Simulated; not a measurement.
Crystal: TiSi2.

```
Ti Si
1.0
     0.00000    4.11752    4.26290
     2.38951    0.00000    4.26290
     2.38951    4.11752    0.00000
Ti Si
2 4
Direct
  0.75000 0.75000 0.75000
  0.50000 0.50000 0.50000
  0.41257 0.08743 0.41257
  0.08743 0.41257 0.08743
  0.16257 0.83743 0.16257
  0.83743 0.16257 0.83743
```

The cell is a database's computed one.

Base run:

- Program: an electronic-structure code
- Functional: LDA
- Potentials or basis: all-electron LAPW, scalar-relativistic
- Cutoff: 218 eV
- Density cutoff: 874 eV
- Basis error allowed: 0.002 eV/atom
- k mesh: 7 × 7 × 7
- Occupations: fermi-dirac, width 0.05 eV
- Spin: no spin polarisation

Its results: pressure -5.1 GPa; largest force 0.064 eV/Å.

Task: The run is repeated on the same cell with these changes: functional from LDA to r2SCAN. What comes out?

Result: Pressure -0.2 GPa; largest force 0.016 eV/Å.

Not every run made on this cell is shown here.

Wall-clock times with 6 atoms in the input: LDA band structure, 19 s; r2SCAN band structure, 22 s. They ran on 4 threads of Arm Neoverse V1. This isn't a like-for-like benchmark. The hosts were shared, and the program was a development build.
